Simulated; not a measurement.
Field gradients of As2O3 with an O vacancy from run to run

Cell of run 1: a cell of As2O3 (space group Fd-3m) built from a COD entry, with all atoms left at the host's positions.

```
As O
1.0
     0.00000    5.53672    5.53672
     5.53672    0.00000    5.53672
     5.53672    5.53672    0.00000
As O
8 11
Direct
  0.39721 0.39721 0.39721
  0.44163 0.85279 0.85279
  0.39721 0.39721 0.80837
  0.85279 0.44163 0.85279
  0.80837 0.39721 0.39721
  0.85279 0.85279 0.85279
  0.39721 0.80837 0.39721
  0.85279 0.85279 0.44163
  0.32740 0.67260 0.32740
  0.57740 0.92260 0.92260
  0.67260 0.32740 0.67260
  0.57740 0.92260 0.57740
  0.32740 0.32740 0.67260
  0.92260 0.57740 0.92260
  0.67260 0.67260 0.32740
  0.32740 0.67260 0.67260
  0.57740 0.57740 0.92260
  0.67260 0.32740 0.32740
  0.92260 0.92260 0.57740
```

Sites (sets of like atoms) are named by element and the number of their first atom in this list.

Relaxed positions (PBE, cell held):

```
CELL_PARAMETERS angstrom
0.00000 5.53672 5.53672
5.53672 0.00000 5.53672
5.53672 5.53672 0.00000
ATOMIC_POSITIONS crystal
As 0.40394 0.39032 0.39032
As 0.42926 0.85997 0.85997
As 0.39753 0.39477 0.81017
As 0.85589 0.47593 0.81230
As 0.81541 0.39032 0.39032
As 0.85080 0.85997 0.85997
As 0.39753 0.81017 0.39477
As 0.85589 0.81230 0.47593
O 0.32253 0.67263 0.32413
O 0.56738 0.93262 0.93262
O 0.68071 0.32413 0.67263
O 0.57016 0.92503 0.57937
O 0.32253 0.32413 0.67263
O 0.92543 0.57937 0.92503
O 0.68071 0.67263 0.32413
O 0.32356 0.67644 0.67644
O 0.57016 0.57937 0.92503
O 0.68256 0.31744 0.31744
O 0.92543 0.92503 0.57937
```

All runs are DFT with the program (plane waves and PAW, scalar-relativistic unless spin–orbit coupling is named, Γ-centred meshes, Fermi–Dirac smearing where given) in this cell. Start moments of run 1 as typed (μB): 0 0 0 0.5 0 0 0 0.5 0 0 0 0 0 0 0 0 0 0 0 by atom.

Run 1: PBE, parallel start moments, atoms at the host's positions; 420 eV, 3×3×3 k-points, smearing 0.01 eV.
Run 2: PBE, parallel start moments, atoms relaxed; 420 eV, 3×3×3 k-points, smearing 0.01 eV.
Run 3: r2SCAN, parallel start moments, at the relaxed atoms; 500 eV, 3×3×3 k-points, smearing 0.01 eV.

```csv
run,As2 V_zz (η),As3 V_zz (η),As4 V_zz (η),O12 V_zz (η)
1,-28.1 (0.13),-28.2 (0.01),22.2 (0.95),11.68 (0.66)
2,?,?,?,?
3,-29.1 (0.07),-27.8 (0.02),-31.6 (0.55),12.02 (0.87)
```

V_zz in 10²¹ V/m²; 4 of the 9 sets of like atoms are followed.

(1) Estimate the row of run 2.

Answers

(1) As2: -27.3 (0.08); As3: -25.9 (0.03); As4: -30.2 (0.55); O12: 11.47 (0.88). It lies nearest to run 3, from whose tensors on these sites it differs by 1.89 at most (largest principal value of the difference, on As3). Taken one at a time, the positions of the atoms (as given or relaxed) move the tensors on these sites by up to 11.00 (largest principal value of the change, on As4), the functional (r2SCAN with its higher cutoff) by 1.89 (As3). On some sites the largest principal value moves to another axis from run to run, and the sign of V_zz can flip with it.

The defect repeats with the cell of 19 atoms, so it feels its images: sites between two images don't show the values beside a lone defect, and zeros or small values of η there can come from the images' arrangement. As and O carry a gradient in the pure host already, so the values there aren't the defect's effect alone. In run 3 the program didn't check the stability of the electronic state in full, so a lower one may lie near. In runs 1, 2, 3 the start moments die out. In run 1 the atoms aren't at the calculated equilibrium (largest force 1.8 eV/Å). The cell keeps the host's lattice, at a calculated pressure of 6 GPa in run 1.

Cost: 3 timed runs behind this (inputs of 19 atoms) needed 1.9 to 5.6 min of wall time each, on one thread of Intel Xeon Platinum 8259CL (Skylake/Cascade Lake). Launch command: `dft run input.yaml --threads 1 --pin off --max-ram 3072MiB --backend cpu --events-out ev --progress --plain --runs-dir out`. The machines were shared with other jobs. The program was a development build.
